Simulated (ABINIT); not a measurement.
Crystal: B2W.

```
CELL_PARAMETERS angstrom
3.02000 0.00000 0.00000
-1.51000 2.61540 0.00000
0.00000 0.00000 3.05000
ATOMIC_POSITIONS crystal
W 0.00000 0.00000 0.00000
B 0.66667 0.33333 0.50000
B 0.33333 0.66667 0.50000
```

Base run:

```yaml
Program: ABINIT 10.8.3 (patched build)
Functional: LDA
Potentials_or_basis: PseudoDojo NC SR LDA v0.4.1 standard
Cutoff: 1034 eV
k_mesh: 8 × 8 × 7
Occupations: fermi-dirac, width 0.05 eV
Spin: no spin polarisation
```

Its results: band gap on the k mesh none (metal or under the smearing width); pressure 21.8 GPa.

Q: The run is repeated on the same cell with these changes: cutoff from 1034 eV to 816 eV. What comes out?

A: Band gap on the k mesh none (metal or under the smearing width); pressure 20.9 GPa.

Caveats: so large a pressure means that the cell lies far from this level's equilibrium, or that cutoff or potentials fall short.

Timing: of two timed runs behind this (LDA single point; inputs of 3 atoms), the shorter needed 5.7 s of wall time and the longer 30 s, on 1 to 4 threads or MPI ranks of Arm Neoverse V1 or Arm Neoverse V2. The hosts were shared, so the times are rough.
